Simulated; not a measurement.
RbYS2: reading a single point

```
Y Rb S
1.0
     4.01877    0.00000    0.00000
    -2.00938    3.48035    0.00000
    -2.00938    1.16012    7.56067
Y Rb S
1 1 2
Direct
  0.50000 0.50000 0.50000
  0.00000 0.00000 0.00000
  0.23090 0.76910 0.69270
  0.76910 0.23090 0.30730
```

Level: r2SCAN, no spin polarisation; 500 eV; 7×7×7 Γ-centred mesh; fermi-dirac occupations (width 0.0115 eV); the program, fixed geometry.

- Forces: The largest is on S4 (and as large on other atoms): 0.19 eV/Å, components (0.00, 0.00, -0.19). It makes 122° with the line to a nearest neighbour, Y1 at 2.74 Å.
- Stress: The pressure is 2.1 GPa (compression positive), so with the atoms held at these fractions the cell would first expand.
- Electronic structure: The gap is 2.68 eV, indirect (the least direct gap found is 3.35 eV). A semilocal functional usually gives too small a gap.
- Charges: Bader charges in e: Rb +0.80, Y +2.03, S -1.42. In the mean Y gives up most and S takes most.
- Band edges: Within 0.7 eV of the edges, the states project mainly on S p (94 %) below the gap and on Y d (72 %) above it.

Origin: a database entry at a rescaled volume.

Cost: the run behind this (4 atoms in its input) needed 71 s of wall time on one thread (processor not recorded). The program was a development build.
